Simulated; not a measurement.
**Alloying TiAl3 with Sc**

All numbers below come from an electronic-structure code, DFT PBEsol, scalar-relativistic, plane waves, PAW. Settings: 420 eV cutoff, 6×6×6 k-mesh, Gaussian smearing of 0.10 eV, no spin polarisation.

Starting point, cell and atoms relaxed:

```yaml
crystal:
  lattice:
    - [-3.94834, 3.94834, 3.94834]
    - [3.94834, -3.94834, 3.94834]
    - [3.94834, 3.94834, -3.94834]
  atoms:
    - { symbol: Ti, position: [0.50000, 0.50000, 0.00000] }
    - { symbol: Ti, position: [0.00000, 0.00000, 0.00000] }
    - { symbol: Ti, position: [0.00000, 0.50000, 0.50000] }
    - { symbol: Ti, position: [0.50000, 0.00000, 0.50000] }
    - { symbol: Al, position: [0.75000, 0.75000, 0.50000] }
    - { symbol: Al, position: [0.25000, 0.25000, 0.50000] }
    - { symbol: Al, position: [0.25000, 0.75000, 0.00000] }
    - { symbol: Al, position: [0.75000, 0.25000, 0.00000] }
    - { symbol: Al, position: [0.75000, 0.50000, 0.75000] }
    - { symbol: Al, position: [0.25000, 0.00000, 0.75000] }
    - { symbol: Al, position: [0.25000, 0.50000, 0.25000] }
    - { symbol: Al, position: [0.75000, 0.00000, 0.25000] }
    - { symbol: Al, position: [0.50000, 0.25000, 0.25000] }
    - { symbol: Al, position: [0.00000, 0.75000, 0.25000] }
    - { symbol: Al, position: [0.00000, 0.25000, 0.75000] }
    - { symbol: Al, position: [0.50000, 0.75000, 0.75000] }
```

Sc takes some of the 4 Ti sites (atoms counted from 1 in the order above); cell and atoms are relaxed within the symmetry of each ordered start. The mixing energy is per mixed site over the two end members in this structure and cell, which needn't be the stable phases, so a gain doesn't show that the mixture is stable. These are small ordered cells, not random alloys.

End members: TiAl3 at 15.39 Å³/atom and ScAl3 at 16.86 Å³/atom.

Do Ti and Sc mix with a gain or a cost in energy here?

5.9 meV/site at x = 0.250 (sites 1), -9.6 meV/site at x = 0.500 (sites 1 2), -11.5 meV/site at x = 0.750 (sites 1 3 4).

How well does Vegard's rule hold for the volume?

The excess over the straight line is -0.10 % at x = 0.250, -0.14 % at x = 0.500, -0.19 % at x = 0.750.

Cost: 5 runs of about 6.3 core-minutes in all, on Arm Neoverse V1 (shared hosts).